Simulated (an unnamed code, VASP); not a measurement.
This is a calculation of ZrO2 for the unnamed code.

File input.yaml:

```yaml
crystal:
  lattice:
    - [5.1889102044, 0.0, 0.0]
    - [0.0, 4.9995051171, 0.0]
    - [0.0, 0.0, 5.0083834806]
  atoms:
    - { symbol: Zr, position: [0.53, 0.733, 0.25] }
    - { symbol: Zr, position: [0.47, 0.267, 0.75] }
    - { symbol: Zr, position: [0.03, 0.267, 0.25] }
    - { symbol: Zr, position: [0.97, 0.733, 0.75] }
    - { symbol: O, position: [0.729, 0.463, 0.5] }
    - { symbol: O, position: [0.271, 0.537, 0.0] }
    - { symbol: O, position: [0.229, 0.537, 0.5] }
    - { symbol: O, position: [0.771, 0.463, 0.0] }
    - { symbol: O, position: [0.861, 0.932, 0.394] }
    - { symbol: O, position: [0.139, 0.068, 0.894] }
    - { symbol: O, position: [0.361, 0.068, 0.394] }
    - { symbol: O, position: [0.639, 0.932, 0.894] }
hamiltonian:
  xc: pbe
  pseudopotentials: { kind: paw }
kpoints:
  mp_grid: { grid: [5, 5, 5] }
scf:
  occupations: { method: fermi_dirac, width: 0.05 }
output:
  forces: true
  stress: true
  eigenvalues: true
```

Potentials or basis: unnamed-code PAW.

Run with:

```bash
$ dft run input.yaml --threads 4 --pin off --max-ram 11264MiB --backend cpu --events-out ev --progress --plain --runs-dir out
```

Q: Translate it to VASP 6.6.1. Potentials there: VASP PAW PBE potentials, release 64 (Zr_sv, O).

A: As run (the cutoff follows the program's own potentials):

INCAR

```
ALGO = Normal
EDIFF = 1E-7
ENCUT = 520
GGA = PE
ISIF = 2
ISMEAR = -1
LASPH = True
LCHARG = False
LREAL = False
LWAVE = False
NBANDS = 60
NELM = 60
PREC = Accurate
SIGMA = 0.05
```

KPOINTS

```
k-points
0
Gamma
  5 5 5
```

POSCAR

```
ZrO2
1.0
    5.1889102044      0.0000000000      0.0000000000
    0.0000000000      4.9995051171      0.0000000000
    0.0000000000      0.0000000000      5.0083834806
Zr O
4 8
Direct
    0.5300000000      0.7330000000      0.2500000000
    0.4700000000      0.2670000000      0.7500000000
    0.0300000000      0.2670000000      0.2500000000
    0.9700000000      0.7330000000      0.7500000000
    0.7290000000      0.4630000000      0.5000000000
    0.2710000000      0.5370000000      0.0000000000
    0.2290000000      0.5370000000      0.5000000000
    0.7710000000      0.4630000000      0.0000000000
    0.8610000000      0.9320000000      0.3940000000
    0.1390000000      0.0680000000      0.8940000000
    0.3610000000      0.0680000000      0.3940000000
    0.6390000000      0.9320000000      0.8940000000
```

Potentials or basis: VASP PAW PBE potentials, release 64 (Zr_sv, O).

Command:

```sh
$ cat potpaw_PBE.64/Zr_sv/POTCAR potpaw_PBE.64/O/POTCAR > POTCAR
$ mpirun -np 1 vasp_std > vasp.out
```

Both were run:

|  | VASP | unnamed code | unnamed code less VASP |
| --- | --- | --- | --- |
| gap on the k mesh at the Fermi level (eV) | 4.03 | 4.04 | +0.006 |
| least direct gap on the mesh (eV) | 4.22 | 4.22 | +0.007 |
| pressure (GPa) | 17.9 | 17.5 | -0.42 |
| largest component of the traceless stress (GPa) | 0.42 | 0.45 | +0.030 |
| rms of the force components (eV/Å) | 0.148 | 0.146 | -0.0017 |

Atom by atom the forces differ by 0.007 eV/Å (rms over components). With one functional, cell and mesh, what is left measures potentials, basis and numerics.

Caveats: an odd mesh through Γ misses points on the zone boundary, where band edges often lie (VASP); odd divisions of the mesh miss points on the zone boundary, where band edges often lie, so the gap on the mesh can be too wide (unnamed code); the pressure holds a Pulay correction of +0.7 GPa for the finite cutoff (unnamed code).

Time and hardware:

- unnamed code: 5.6 s of wall time on 4 threads of an Arm Neoverse V1, started by `dft run input.yaml --threads 4 --pin off --max-ram 11264MiB --backend cpu --events-out ev --progress --plain --runs-dir out`.

Each time is that of a single run on a shared host, so it is rough. A time includes anything else that the run computed. The unnamed code was a development build. These times show the scale of the cost.
